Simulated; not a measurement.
The system is CdSnAs2.

```
Sn Cd As
1.0
    -3.07305    3.07305    6.02116
     3.07305   -3.07305    6.02116
     3.07305    3.07305   -6.02116
Sn Cd As
2 2 4
Direct
  0.50000 0.50000 0.00000
  0.25000 0.75000 0.50000
  0.75000 0.25000 0.50000
  0.00000 0.00000 0.00000
  0.87500 0.37964 0.00464
  0.12964 0.12500 0.50464
  0.37500 0.87036 0.99536
  0.62036 0.62500 0.49536
```

The cell is a database's computed one.

- Program: an electronic-structure code
- Task: relaxation of cell and atoms
- Functional: PBEsol
- Dispersion: D3(BJ)
- Potentials or basis: built-in PAW
- Cutoff: 420 eV (not typed: the program's choice for these potentials)
- k mesh: 6 × 6 × 6
- Occupations: fermi-dirac, width 0.05 eV
- Spin: no spin polarisation

At the start: volume 28.43 Å³/atom.

Problem. Where does the relaxation end?

Solution. It ends after 5 steps and the volume is 27.05 Å³/atom (-4.8 %); space group I-42d (No. 122, to 0.05 Å).

The path:
| step | energy change (eV) | largest force (eV/Å) | volume (Å³) |
| --- | --- | --- | --- |
| 1 | 0.0000 | 0.1530 | 227.45 |
| 2 | -0.0724 | 0.0894 | 210.55 |
| 3 | -0.1037 | 0.0133 | 216.98 |
| 4 | -0.1042 | 0.0015 | 216.43 |
| 5 | -0.1021 | 0.0018 | 216.43 |

Final structure:
```yaml
crystal:
  lattice:
    - [-3.01948, 3.01948, 5.93459]
    - [3.01948, -3.01948, 5.93459]
    - [3.01948, 3.01948, -5.93459]
  atoms:
    - { symbol: Sn, position: [0.50000, 0.50000, 0.00000] }
    - { symbol: Sn, position: [0.25000, 0.75000, 0.50000] }
    - { symbol: Cd, position: [0.75000, 0.25000, 0.50000] }
    - { symbol: Cd, position: [0.00000, 0.00000, 0.00000] }
    - { symbol: As, position: [0.87500, 0.37545, 0.00045] }
    - { symbol: As, position: [0.12545, 0.12500, 0.50045] }
    - { symbol: As, position: [0.37500, 0.87455, 0.99955] }
    - { symbol: As, position: [0.62455, 0.62500, 0.49955] }
```

Caveat: the plane-wave basis is chosen anew once the cell has moved, so the energies of steps on either side of that aren't comparable; the PAW data sets come from PBE, with cores solved anew for the run's functional, which leaves a small shift of forces and pressure.

Cost: the PBEsol+D3(BJ) cell relaxation behind this (8 atoms in its input) took 64 s of wall time on 4 threads of Arm Neoverse V2, with a peak memory of 0.94 GiB. Launch command: `dft run input.yaml --threads 4 --pin off --max-ram 11264MiB --backend cpu --events-out ev --progress --plain --runs-dir out`. The host was shared, so the time is rough. The program was a development build.
